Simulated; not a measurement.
Input and command of a plane-wave DFT calculation:

```yaml
crystal:
  lattice:
    - [0.0, 3.6737899573, 3.6737899573]
    - [3.6737899573, 0.0, 3.6737899573]
    - [3.6737899573, 3.6737899573, 0.0]
  atoms:
    - { symbol: Li, position: [0.5, 0.5, 0.5] }
    - { symbol: Li, position: [0.75, 0.75, 0.75] }
    - { symbol: Pt, position: [0.125, 0.125, 0.125] }
    - { symbol: Pt, position: [0.625, 0.125, 0.125] }
    - { symbol: Pt, position: [0.125, 0.125, 0.625] }
    - { symbol: Pt, position: [0.125, 0.625, 0.125] }
basis:
  ecutwfc: 420
kpoints:
  mp_grid: { grid: [8, 8, 8] }
  band_path:
    path:
      - [[0.0, 0.0, 0.0], [0.5, 0.0, 0.5], [0.625, 0.25, 0.625]]
      - [[0.375, 0.375, 0.75], [0.0, 0.0, 0.0], [0.5, 0.5, 0.5], [0.5, 0.25, 0.75], [0.5, 0.0, 0.5]]
    npoints: 14
hamiltonian:
  xc: pbesol
scf:
  occupations: { method: gaussian, width: 0.1 }
  n_extra_bands: 15
output:
  forces: true
  stress: true
  eigenvalues: true
  populations: true
  dos: { projected: true, de: 0.02, nscf_kmesh: { grid: [12, 12, 12] } }
  bader: true
```

```bash
dft run input.yaml --threads 1 --pin off --max-ram 2560MiB --backend cpu --events-out ev --progress --plain --runs-dir out
```

Processor: Intel(R) Xeon(R) 6975P-C (Granite Rapids), 1 thread, on a host shared with other jobs.

Problem. Estimate time, memory and problem size.

Solution. About 45 s on 1 thread of Intel(R) Xeon(R) 6975P-C (Granite Rapids) (shared host), peak memory 0.54 GiB. It solves 54 bands at 29 k points (the mesh reduced by symmetry) with about 1917 plane waves, in 7 SCF iterations.
